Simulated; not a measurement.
**PtCu3 and the effect of the pressure**

The cell as given:

```xyz
4
Lattice="3.7100 0.0000 0.0000 0.0000 3.7100 0.0000 0.0000 0.0000 3.7100" Properties=species:S:1:pos:R:3 pbc="T T T"
Pt    0.0000    0.0000    0.0000
Cu    1.8550    1.8550    0.0000
Cu    1.8550    0.0000    1.8550
Cu    0.0000    1.8550    1.8550
```

Kept alike: task relaxation of cell and atoms; functional PBEsol; k mesh 7 × 7 × 7; occupations fermi-dirac, width 0.05 eV; no spin polarisation. Program: an electronic-structure code, all-electron LAPW, scalar-relativistic. The mesh is that of the run's cell of 4 atoms. No spin-orbit coupling.

| pressure, P (GPa) | volume (Å³/atom) |
| --- | --- |
| 0 | 12.340 |
| 5 | 12.053 |
| 10 | 11.799 |
| 20 | 11.371 |
| 30 | 11.016 |

The relaxations keep at least the cell's symmetry (Pm-3m). For a metal such a mesh leaves the last digits unconverged. The runs follow the start's structure, whether or not it is the stable one at these pressures. P is the pressure aimed at, which the runs meet within some hundredths to tenths of a GPa.

The volume falls from 12.340 to 11.016 Å³/atom between 0 and 30 GPa. The volume falls ever more slowly, since the solid stiffens under load. At the pressures aimed at, which the runs meet within some tenths of a GPa, the step from 0 to 5 GPa gives a mean bulk modulus near 212 GPa, the last step 315 GPa.

Time and hardware: 5 timed runs behind this (PBEsol cell relaxation; inputs of 4 atoms) took 28 to 38 s of wall time each (median 31 s), on 2 threads of Arm Neoverse V2. Launch command: `dft run input.yaml --threads 2 --pin off --max-ram 8192MiB --backend cpu --events-out ev --progress --plain --runs-dir out`. The hosts were shared, and the program was a development build.
